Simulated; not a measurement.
# Ba2H3I: the cell at several levels of theory

One table from this session's results is given with a row withheld; the runs are named, their logs left out.

Program: an electronic-structure code. PAW datasets, plane waves, zero pressure. No spin polarisation and no zero-point or thermal motion.

**The system as given**

The symmetry is P-3m1 (No. 164, trigonal); conventional cell a = 4.536 Å, c = 8.120 Å, 24.12 Å³ an atom. Around Ba lie 7 H at 2.64–3.02 Å and 3 I at 3.66 Å; around H lie 4 Ba at 2.64–2.67 Å and 3 H at 2.87 Å and 3 I at 3.90 Å; around H lie 6 H at 2.87 Å and 6 Ba at 3.02 Å and 2 I at 4.06 Å; around I lie 6 Ba at 3.66 Å and 8 H at 3.90–4.06 Å.

As a file:

```
Ba H I
1.0
     4.53640    0.00000    0.00000
    -2.26820    3.92864    0.00000
     0.00000    0.00000    8.11955
Ba H I
2 3 1
Direct
  0.66667 0.33333 0.68472
  0.33333 0.66667 0.31528
  0.66667 0.33333 0.35610
  0.33333 0.66667 0.64390
  0.00000 0.00000 0.50000
  0.00000 0.00000 0.00000
```

Set-up of the first run:

Contents of input.yaml:

```yaml
crystal:
  lattice:
    - [4.5364032317, 0.0, 0.0]
    - [-2.2682016159, 3.9286404405, 0.0]
    - [0.0, 0.0, 8.11955412]
  atoms:
    - { symbol: Ba, position: [0.66666667, 0.33333333, 0.68471938] }
    - { symbol: Ba, position: [0.33333333, 0.66666667, 0.31528062] }
    - { symbol: H, position: [0.66666667, 0.33333333, 0.35610052] }
    - { symbol: H, position: [0.33333333, 0.66666667, 0.64389948] }
    - { symbol: H, position: [0.0, 0.0, 0.5] }
    - { symbol: I, position: [0.0, 0.0, 0.0] }
kpoints:
  mp_grid: { grid: [6, 6, 4] }
hamiltonian:
  xc: pbe
scf:
  occupations: { method: fermi_dirac, width: 0.02 }
relax:
  f_tol: 0.005
  cell: {}
output:
  write_density: true
  write_potential: true
  elf: true
  volumetric_format: npy
```

The run is started by

```sh
$ dft run input.yaml --threads 4 --pin off --max-ram 5529MiB --backend cpu --events-out ev --progress --plain --runs-dir out
```

Steps of the session up to this table: PBE: cell and atoms; Relaxing with r2SCAN; PBEsol: cell and atoms; LDA: cell and atoms.

One of the session's tables, all rows but one given; the rest of the session is left out.

```
 level  a (Å)  c (Å)  volume (Å³/atom)
   PBE  4.512  8.135            23.908
r2SCAN      ?      ?                 ?
PBEsol  4.432  7.920            22.450
   LDA  4.384  7.793            21.620
```

**Question.** Estimate the row for r2SCAN.

The run gave: a (Å): 4.510; c (Å): 8.100; volume (Å³/atom): 23.780. In the column «a (Å)» it lies between PBEsol (4.432) and PBE (4.512).

The volume runs from LDA (least) to PBE (most), a spread of 10.6 %, or 3.4 % in length if all axes shared it alike.

Wall time of the runs with 6 atoms in the input: PBE relaxation, 8.7 s; LDA relaxation, 10 s; PBEsol relaxation, 12 s; r2SCAN relaxation, 14 s. They ran on 4 threads of Arm Neoverse V1. This isn't a like-for-like benchmark. The hosts were shared, and the program was a development build.
